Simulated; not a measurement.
Runs of the program on LaP. The structure is cubic, space group Fm-3m (No. 225). The conventional cell has a = 6.025 Å, b = 6.025 Å, c = 6.025 Å, α = 90.00°, β = 90.00°, γ = 90.00°. La (site symmetry m-3m) has 6 P at 3.01 Å as nearest neighbours. Around P (site symmetry m-3m) lie 6 La at 3.01 Å.

```tsv
task	level	cutoff (eV)	pressure (GPa)	V0 of scaled cells (Å³/atom)	B0 (GPa)
equation of state	LDA	-	-	26.19	(a)
equation of state	PBEsol	-	-	(b)	77
band structure	PBEsol	152	-1.7	-	-
band structure	LDA	151	-3.2	-	-
```

Alike in all rows: potentials or basis all-electron LAPW, scalar-relativistic; no spin polarisation; cell as given; k mesh 8 × 8 × 8; smearing fermi-dirac 0.05 eV; basis error allowed 0.001 eV/atom.

Problem. Fill in the values left out.

Solution. (a) 81; (b) 26.72.

Not every run made on this cell is shown here.

Time and hardware: 4 timed runs behind this (inputs of 2 atoms) took 4.5 to 18 s of wall time each, on 2 threads of AMD EPYC 7R43 (Zen 3) or Intel Xeon Platinum 8488C (Sapphire Rapids). The hosts were shared, and the program was a development build.
